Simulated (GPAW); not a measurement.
The system is CSO.

```xyz
3
Lattice="2.6007 -3.6279 0.0000 2.6007 3.6279 0.0000 -0.9310 0.0000 4.1416" Properties=species:S:1:pos:R:3 pbc="T T T"
S     0.6916    0.0000    4.1354
O     3.6703    0.0000    1.8075
C     2.7876    0.0000    1.0286
```

The cell comes from a database or a generator and needn't be the stable form of this composition.

Base run:

```yaml
Program: GPAW 26.7.0
Functional: LDA
Potentials_or_basis: the program's PAW data sets (release 1.2.1) made for this functional
Cutoff: 800 eV
Basis: pw
k_mesh: 4 × 4 × 4
Occupations: fermi-dirac, width 0.05 eV
Spin: no spin polarisation
```

Its results: band gap on the k mesh 4.84 eV, indirect (least direct gap 4.93 eV); pressure -2.1 GPa; largest force 1.219 eV/Å.

Question: The run is repeated on the same cell with these changes: functional from LDA to PBEsol; potentials or basis from the program's PAW data sets (release 1.2.1) made for this functional to PAW data sets generated in the run's folder for this functional. What comes out?

Answer: Band gap on the k mesh 4.93 eV, indirect (least direct gap 5.02 eV); pressure -0.5 GPa; largest force 0.891 eV/Å.

Caveats: forces of over 1 eV/Å show positions far from the minimum, so gaps and moduli don't describe the material at rest (some runs).

A k mesh can miss the band edges.

Wall times with 3 atoms in the input: LDA band structure, 34 s; PBEsol band structure, 35 s. They ran on one thread of AMD EPYC 9R45 (Zen 5). This isn't a like-for-like benchmark. The hosts were shared with other jobs.
